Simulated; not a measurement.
# Trial structures of AlRu: starts and ends

Method: DFT PBE, scalar-relativistic, plane waves, PAW. Settings: cutoff 420 eV, Γ-centred meshes spaced at most about 0.3 Å⁻¹, and about 0.25 Å⁻¹ or finer for metals (2π included), Gaussian smearing. Collinear spin in cells that started with moments and kept them past the coarse steps, no spin elsewhere.

Each guess was relaxed in cell and atoms at zero pressure, within the symmetry of its start. Temperature and zero-point effects are left out. Coordination counts all near atoms (those within 1.25 times the shortest distance at each site; a plus sign parts nearer from farther groups; a slash parts the counts of unlike sites).

```csv
guess,made from,start group,V start (Å³/atom),end group,V end (Å³/atom),coordination at the end,gap on mesh (eV),largest moment (μB),E over the lowest end (meV/atom)
1,WN type,Fm-3m,11.7,?,?,?,?,?,?
2,WC type,P-6m2,11.7,P-6m2,14.1,"Al 6+6, Ru 6+6",0,-,172
3,random cell,Cmmm,15.8,Cmmm,15.8,"Al 5+2, Ru 4+6/8+4",0,0.6,910
4,random cell,Fd-3m,14.2,Fd-3m (NaTl (B32)),14.2,"Al 8+6, Ru 8+6",0,-,483
5,a cell as deposited in COD,Pm-3m,13.4,Pm-3m (caesium chloride),13.6,"Al 8+6, Ru 8+6",0,-,0
```

Guess 1 as it starts:

```
CELL_PARAMETERS angstrom
0.00000 2.27241 2.27241
2.27241 0.00000 2.27241
2.27241 2.27241 0.00000
ATOMIC_POSITIONS crystal
Al 0.50000 0.50000 0.50000
Ru 0.00000 0.00000 0.00000
```

Task: Predict the end of this guess and its energy over the lowest end.

Result: It ends in the rock salt type, space group Fm-3m (No. 225), with a = 4.982 Å, 15.5 Å³/atom and no gap, with moments up to 0.0 μB. It lies 0.79 eV/atom over the lowest end, above guess 4 and below guess 3. Counting all near atoms, this end has Al 6, Ru 6 and the lowest (guess 5) has Al 8+6, Ru 8+6.

```
Al Ru
1.0
     0.00000    2.49091    2.49091
     2.49091    0.00000    2.49091
     2.49091    2.49091    0.00000
Al Ru
1 1
Direct
  0.50000 0.50000 0.50000
  0.00000 0.00000 0.00000
```

Formation energies are uncorrected and refer to the elements' standard structures at the same level.

Task: Is the lowest end bound against the elements?

Result: Yes: its formation energy is −0.64 eV/atom. A negative formation energy is needed for stability but isn't enough: competing phases decide.

The magnetic state reached may not be the lowest. Cells relaxed within their symmetry can be saddle points. Some types were kept out of the candidates beforehand, so the set may lack a known form.

The caesium chloride arrangement is clearly the lowest of the ends reached, in line with the known structure of AlRu. Energy rises with volume per atom through all five ends, but the number of near atoms alone doesn't set the order: the NaTl type has the same 8+6 counts as the lowest end, yet lies 483 meV/atom higher. Both are ordered bcc lattices, but caesium chloride surrounds each atom with eight unlike nearest neighbours, whereas NaTl has four like and four unlike. The gap therefore reflects a strong preference for Al–Ru contacts, probably through hybridisation of Ru d with Al s and p states.

Rock salt also has only unlike nearest neighbours, but just six of them in an open packing, which suits a metallic compound poorly. At 0.79 eV/atom above an end bound by only 0.64 eV/atom, it is unbound against the elements, as is the Cmmm cell, while the WC and NaTl types remain bound. Without a density of states, the bonding explanation remains an inference.

Run times: 5 of the runs behind this (PBE cell relaxation; inputs of 2 to 4 atoms) took 21 s to 8.8 min of wall time each (median 52 s), on one thread of Intel Xeon Platinum 8259CL (Skylake/Cascade Lake). Launch command: `dft run input.yaml --threads 1 --pin off --max-ram 2560MiB --backend cpu --events-out ev --progress --plain --runs-dir out`. The hosts were shared, and the program was a development build.
